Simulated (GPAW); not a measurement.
# AgI (F-43m) in GPAW: further runs

One crystal, AgI, is run at these levels: PBE, LDA; tasks: single point.

Program: GPAW 26.7.0. These are calculated values, not measurements. Logs are shortened: lines on timing, memory, paths and dates and some standing lists are left out, and cuts for length are marked. The log counts tension as positive stress, the text compression.

## Step 1: The crystal as given

It takes space group F-43m (No. 216, cubic). Conventional cell: a = 6.473 Å, b = 6.473 Å, c = 6.473 Å, α = 90.00°, β = 90.00°, γ = 90.00°. I (site symmetry -43m) is surrounded by 4 Ag at 2.80 Å. Ag (site symmetry -43m) has 4 I at 2.80 Å as nearest neighbours.

Measurements of this composition are mostly on another form, of space group No. 229.

## Step 2: Single point, PBE

Contents of run.py:

```python
from ase import Atoms
from ase.dft.bandgap import bandgap
from ase.io import write
from ase.units import GPa
from gpaw import GPAW, PW

atoms = Atoms(['I', 'Ag'],
              cell=[[0.0, 3.2365, 3.2365],
                    [3.2365, 0.0, 3.2365],
                    [3.2365, 3.2365, 0.0]],
              scaled_positions=[[0.75, 0.75, 0.75],
                                [0.0, 0.0, 0.0]],
              pbc=True)

calc = GPAW(mode=PW(450),
            xc='PBE',
            kpts={'size': (6, 6, 6), 'gamma': True},
            occupations={'name': 'fermi-dirac', 'width': 0.05},
            nbands=23,
            maxiter=120,
            txt='gpaw.txt')
atoms.calc = calc
energy = atoms.get_potential_energy()
forces = atoms.get_forces()
stress = atoms.get_stress()
calc.write('gs.gpw')
write('result.traj', atoms)
print(f'Energy: {energy:.6f} eV')
print('Forces (eV/A):')
print(forces.round(4))
print('Stress (GPa):', (stress / GPa).round(3))
print('Fermi level:', round(calc.get_fermi_level(), 4), 'eV')
print(f'Gap: {bandgap(calc)[0]:.4f} eV, direct: {bandgap(calc, direct=True)[0]:.4f} eV')
```

Potentials or basis: GPAW PAW data sets (gpaw-data 1.2.1), pw.

Run with:

```bash
$ OMP_NUM_THREADS=1 python run.py
```

gpaw.txt:

```text
__  _  _
 | _ |_)|_||  |
 |__||  | ||/\| - 26.7.0

Input parameters:
  mode=PW(ecut=450.00000000000006),
  kpts=MonkhorstPack(size=(6, 6, 6), gamma=True),
  maxiter=120,
  nbands=23,
  occupations=Occupations(name='fermi-dirac', width=0.05),
  xc=XC(name='PBE')

Diagonalizing LCAO Hamiltonian
Converting LCAO to pw mode

                      I

       Ag

Atoms  # Å, Bohr magnetons
|   | symbol |        x |        y |        z |    initial magnetic moments |
|---|--------|----------|----------|----------|-----------------------------|
| 0 |      I | 4.854750 | 4.854750 | 4.854750 | ( 0.0000,  0.0000,  0.0000) |
| 1 |     Ag | 0.000000 | 0.000000 | 0.000000 | ( 0.0000,  0.0000,  0.0000) |

Unit cell  # Å
| periodic |        x |        y |        z |  lengths |    angles |
|----------|----------|----------|----------|----------|-----------|
|      yes | 0.000000 | 3.236500 | 3.236500 | 4.577102 | 60.000000 |
|      yes | 3.236500 | 0.000000 | 3.236500 | 4.577102 | 60.000000 |
|      yes | 3.236500 | 3.236500 | 0.000000 | 4.577102 | 60.000000 |

Number of symmetries: 24
Symmetry operations  # r_c * U_cc + t_c -> r_c
|    | kind |            matrix            |
|----|------|------------------------------|
|  0 |  E   |  1, 0, 0,  0, 1, 0,  0, 0, 1 |
|  1 |  σ   |  1, 0, 0,  0, 0, 1,  0, 1, 0 |
|  2 |  σ   |  1, 0,-1,  0, 1,-1,  0, 0,-1 |
|  3 |  C3  |  1, 0,-1,  0, 0,-1,  0, 1,-1 |
|  4 |  C3  |  1,-1, 0,  0,-1, 1,  0,-1, 0 |
|  5 |  σ   |  1,-1, 0,  0,-1, 0,  0,-1, 1 |
|  6 |  σ   |  0, 1, 0,  1, 0, 0,  0, 0, 1 |
|  7 |  C3  |  0, 1, 0,  0, 0, 1,  1, 0, 0 |
|  8 |  C2  |  0, 1,-1,  1, 0,-1,  0, 0,-1 |
|  9 |  S4  |  0, 1,-1,  0, 0,-1,  1, 0,-1 |
| 10 |  C3  |  0, 0, 1,  1, 0, 0,  0, 1, 0 |
| 11 |  σ   |  0, 0, 1,  0, 1, 0,  1, 0, 0 |
| 12 |  S4  |  0, 0,-1,  1, 0,-1,  0, 1,-1 |
| 13 |  C3  |  0, 0,-1,  0, 1,-1,  1, 0,-1 |
| 14 |  S4  |  0,-1, 1,  1,-1, 0,  0,-1, 0 |
| 15 |  C2  |  0,-1, 1,  0,-1, 0,  1,-1, 0 |
| 16 |  C3  |  0,-1, 0,  1,-1, 0,  0,-1, 1 |
| 17 |  S4  |  0,-1, 0,  0,-1, 1,  1,-1, 0 |
| 18 |  S4  | -1, 1, 0, -1, 0, 1, -1, 0, 0 |
| 19 |  C3  | -1, 1, 0, -1, 0, 0, -1, 0, 1 |
| 20 |  C3  | -1, 0, 1, -1, 1, 0, -1, 0, 0 |
| 21 |  S4  | -1, 0, 1, -1, 0, 0, -1, 1, 0 |
| 22 |  σ   | -1, 0, 0, -1, 1, 0, -1, 0, 1 |
| 23 |  C2  | -1, 0, 0, -1, 0, 1, -1, 1, 0 |

BZ-sampling:
  Number of BZ points: 216
  Number of IBZ points: 16

  Monkhorst-Pack size: [6, 6, 6]
  Monkhorst-Pack shift: [0.08333333333333333, 0.08333333333333333, 0.08333333333333333]

K-points  # in reciprocal-cell coordinates
|     |                                coordinates |     weight |
|-----|--------------------------------------------|------------|
|   0 | (  0.00000000,   0.00000000,   0.00000000) | 0.00462963 |
|   1 | (  0.16666667,   0.16666667,   0.00000000) | 0.02777778 |
|   2 | (  0.16666667,   0.16666667,   0.16666667) | 0.03703704 |
|   3 | (  0.33333333,   0.16666667,   0.16666667) | 0.05555556 |
|   4 | (  0.33333333,   0.33333333,  -0.33333333) | 0.05555556 |
|   5 | (  0.33333333,   0.33333333,   0.00000000) | 0.02777778 |
|   6 | (  0.33333333,   0.33333333,   0.16666667) | 0.11111111 |
|   7 | (  0.33333333,   0.33333333,   0.33333333) | 0.03703704 |
|   8 | (  0.50000000,   0.33333333,  -0.33333333) | 0.11111111 |
|   9 | (  0.50000000,   0.33333333,  -0.16666667) | 0.05555556 |
| ... |                                            |            |
|  15 | (  0.50000000,   0.50000000,   0.50000000) | 0.01851852 |

Plane wave coefficients: 1484
Cutoff: 450.00000000000006 eV

Spin-components: 1 (collinear spins)
Bands:           23
Projectors:      11
Spin-degeneracy: 2
Datatype:        complex128

Parallelization:
  kpt:    1
  domain: 1
  band:   1

Density:
  Valence electrons: 24.0
  Components: 1
  Grid points: [24 24 24]
  Charge: 0.0  # |e|

Potential:
  Grid points: [24 24 24]

species:
  I:
    name:    Iodine
    Z:       53.0
    valence: 7
    core:    46
    charge:  0.0  # [|e|]
    compensation charges:
      type: gauss
      rc: 0.37  # [Å]
      lmax: 2
    cutoffs:
      filter: 2.06  # [Å]
      core: 2.90  # [Å]
    projectors
    | kind |    occ | energy [eV] | rcut [Å] |
    |------|--------|-------------|----------|
    |   5s |  2.000 |     -17.382 |    1.164 |
    |   5p |  5.000 |      -7.088 |    1.164 |
    |    s |        |       9.829 |    1.164 |
    |    p |        |      20.123 |    1.164 |
    |    d |        |       0.000 |    1.164 |

    Using partial waves for I as LCAO basis

  Ag:
    name:    Silver
    Z:       47.0
    valence: 17
    core:    30
    charge:  0.0  # [|e|]
    compensation charges:
      type: gauss
      rc: 0.40  # [Å]
      lmax: 2
    cutoffs:
      filter: 2.35  # [Å]
      core: 2.19  # [Å]
    projectors
    | kind |    occ | energy [eV] | rcut [Å] |
    |------|--------|-------------|----------|
    |   5s |  1.000 |      -4.401 |    1.286 |
    |   4p |  6.000 |     -58.577 |    1.328 |
    |   5p |  0.000 |      -0.738 |    1.328 |
    |   4d | 10.000 |      -7.446 |    1.180 |
    |    s |        |      22.811 |    1.286 |
    |    d |        |      19.766 |    1.180 |

    Using partial waves for Ag as LCAO basis

Reference energy: -338138.622020  # eV

eigensolver:
  PPCG
  Converge bands: occupied
  niter=2

density mixing:
  MSR1-Mixer
  Pratt-step length: 0.05
  Maximum mixing coefficient: 0.75
  Old densities: 10
  SVD Regularization: 0.005
  Good broyden scale: 1.0
  Trust region scale: 1.0
  Backstep threshold: 4.0
  History deletion threshold: 6.0
  Fourier metric: weight=20.0, sigma=0.015

occupation numbers:
  Fermi-Dirac:
    width: 0.0500  # eV

poisson solver:
  ecut: 3600.0000000000005  # eV

xc functional:
  name: PBE with 2 nearest neighbor stencil

convergence criteria:
- Maximum [total energy] change in last 3 cyles: 0.0005 eV / valence electron
- Maximum integral of absolute [dens]ity change: 0.0001 electrons / valence electron
- Maximum integral of absolute [eigenst]ate change: 4e-08 eV^2 / valence electron
maximum number of iterations: 120

SCF iterations
|iter     | |      energy | eigst |  dens |
|---------|-|-------------|-------|-------|
|iter:   1| |   -4.912927 | -0.64 |       |
|iter:   2| |   -4.893713 | -2.89 | -1.61 |
|iter:   3| |   -4.839242 | -2.66 | -1.65 |
|iter:   4| |   -4.839197 | -3.94 | -2.03 |
|iter:   5| |   -4.839242c| -4.44 | -2.36 |
|iter:   6| |   -4.839255c| -6.43 | -3.39 |
|iter:   7| |   -4.839258c| -7.25 | -3.78 |
|iter:   8| |   -4.839258c| -7.68c| -4.76c|

Converged in 8 steps
Energy contributions relative to reference atoms: (reference = -338138.622020)

Energy contributions:
  Kinetic:          10.222384
  Coulomb:         -10.024963
  Zero:              0.090869
  External:          0.000000
  Xc:               -5.127548
  Entropy:          -0.000000
  Spinorbit:         0.000000
  ----------------------------
  Free energy:      -4.839258
  Extrapolated:     -4.839258

dipole moment: (-15.059832, -15.059832, -15.059832)  # |e|*Ang

Fermi level: 3.856
Eigenvalues  # (at kpt = [0.000, 0.000, 0.000])
| band index |      eig [eV] | occ [0-2] |
|------------|---------------|-----------|
|          0 |       -50.961 |     2.000 |
|        ... |               |           |
|          4 |        -1.122 |     2.000 |
|          5 |        -1.122 |     2.000 |
|          6 |        -1.122 |     2.000 |
|          7 |         0.057 |     2.000 |
|          8 |         0.057 |     2.000 |
|          9 |         3.157 |     2.000 |
[... 8 lines left out ...]
|         18 |        13.306 |     0.000 |
|         19 |        14.397 |     0.000 |
|        ... |               |           |
|         22 |        16.597 |     0.000 |

Gap: 1.337 eV
Transition (v -> c):
  (s=0, k=0, n=11, [0.00, 0.00, 0.00]) -> (s=0, k=0, n=12, [0.00, 0.00, 0.00])
No difference between direct/indirect transitions

Forces  # eV/Ang
|       x |        y |        z |
|---------|----------|----------|
| 0.00000 | -0.00000 | -0.00000 |  # I    0
| 0.00000 |  0.00000 | -0.00000 |  # Ag   1

Stress tensor  # eV/Ang^3
|         x |         y |         z |
|-----------|-----------|-----------|
| -0.014288 | -0.000000 | -0.000000 |
| -0.000000 | -0.014288 |  0.000000 |
| -0.000000 |  0.000000 | -0.014288 |

# Writing to gs.gpw (mode='')
```

stdout:

```text
Energy: -4.839258 eV
Forces (eV/A):
[[ 0. -0. -0.]
 [ 0.  0. -0.]]
Stress (GPa): [-2.289 -2.289 -2.289  0.    -0.    -0.   ]
Fermi level: 3.8556 eV
Gap: 1.3369 eV, direct: 1.3369 eV
```

Run time: 5.9 s. Hardware: 1 thread of Intel Xeon 6975P-C (Granite Rapids), shared host; peak memory 0.15 GiB.

Results:

```yaml
Free_energy: -4.8393 eV
Pressure: 2.3 GPa
Band_gap_on_the_k_mesh: 1.34 eV, direct
```

Caveat: the cutoff is short for stress and forces, so pressures can be off by a GPa or more; spin-orbit coupling is left out, which moves the levels of the heavy elements.

## Step 3: Single point, LDA

Edit run.py of step 2 so:

```diff
@@ -15,3 +15,3 @@
 calc = GPAW(mode=PW(450),
-            xc='PBE',
+            xc='LDA',
             kpts={'size': (6, 6, 6), 'gamma': True},
```

Potentials or basis: the program's PAW data sets (release 1.2.1) made for this functional, pw.

Run with:

```bash
$ OMP_NUM_THREADS=1 python run.py
```

Wall time 5.7 s (1 thread of Intel Xeon 6975P-C (Granite Rapids), shared host); peak memory 0.15 GiB.

Results (log left out):

- Free energy: -6.1777 eV
- Pressure: -2.0 GPa
- Band gap on the k mesh: 1.05 eV, direct

Levels at points of the mesh, in eV from the valence-band top:
```tsv
k point	band 10	band 11	band 12	band 13	band 14	band 15
(0.00, 0.00, 0.00)	0.00	0.00	0.00	1.05	5.63	5.63
(0.50, 0.50, 0.00)	-2.68	-1.84	-1.84	3.38	3.70	8.27
(0.50, 0.50, 0.50)	-2.98	-0.75	-0.75	2.54	6.13	6.13
```

Caveat: the cutoff is short for stress and forces, so pressures can be off by a GPa or more; spin-orbit coupling is left out, which moves the levels of the heavy elements.
